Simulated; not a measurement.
**Stress against strain in Mg2Sn**

```
CELL_PARAMETERS angstrom
0.00000 3.37950 3.37950
3.37950 0.00000 3.37950
3.37950 3.37950 0.00000
ATOMIC_POSITIONS crystal
Mg 0.25000 0.25000 0.25000
Mg 0.75000 0.75000 0.75000
Sn 0.00000 0.00000 0.00000
```

Atoms are numbered in the order listed.

The cell is COD entry 1537878, as deposited and not checked against the literature; nothing was relaxed.

Spin–orbit coupling is left out, though it moves levels of the heavy atoms by tenths of an eV or more.

These are results of an electronic-structure code, DFT, LDA, all-electron LAPW, scalar-relativistic, not measurements.

Settings: a Γ-centred 11×11×11 k mesh, Fermi–Dirac smearing of 0.08 eV, basis error target 0.5 meV/atom, no spin polarisation.

The strain is applied along the Cartesian axes of the cell as listed (the other components stay zero). Fractional coordinates are held (clamped ions).

σ is the change of stress from the unstrained cell, whose pressure is -1.79 GPa (positive in compression); in σ tension is positive, so slopes are stress–strain coefficients at that pressure. In a metal the k mesh adds noise.

Only quantities that a quadratic follows smoothly over the whole series are listed; rougher ones are left out.

```csv
εxx = εyy,σzz (GPa),σxx (GPa)
-0.0200,-1.02,-2.06
0.0000,0.00,0.00
0.0100,0.44,0.88
0.0200,0.84,1.67
```

Fit the series and read off the stiffness at zero strain.

Least-squares fits y = p0 + p1 x + p2 x² to the rows give σzz (GPa): p1 = 46.5, p2 = -220; σxx (GPa): p1 = 93.2, p2 = -480. So 2 C12 = 46 GPa and C11 + C12 = 93 GPa.

One run, at εxx = εyy = -0.0100, is withheld. Predict its row.

The fits give -0.49, -0.98; the run gave -0.49, -0.98.

Timing: 5 timed runs behind this (inputs of 3 atoms) needed 34 to 48 s of wall time each (median 41 s), on one thread of Arm Neoverse V1. Launch command: `dft run input.yaml --threads 1 --pin off --max-ram 4096MiB --backend cpu --events-out ev --progress --plain --runs-dir out`. The hosts were shared with other jobs. The program was a development build.
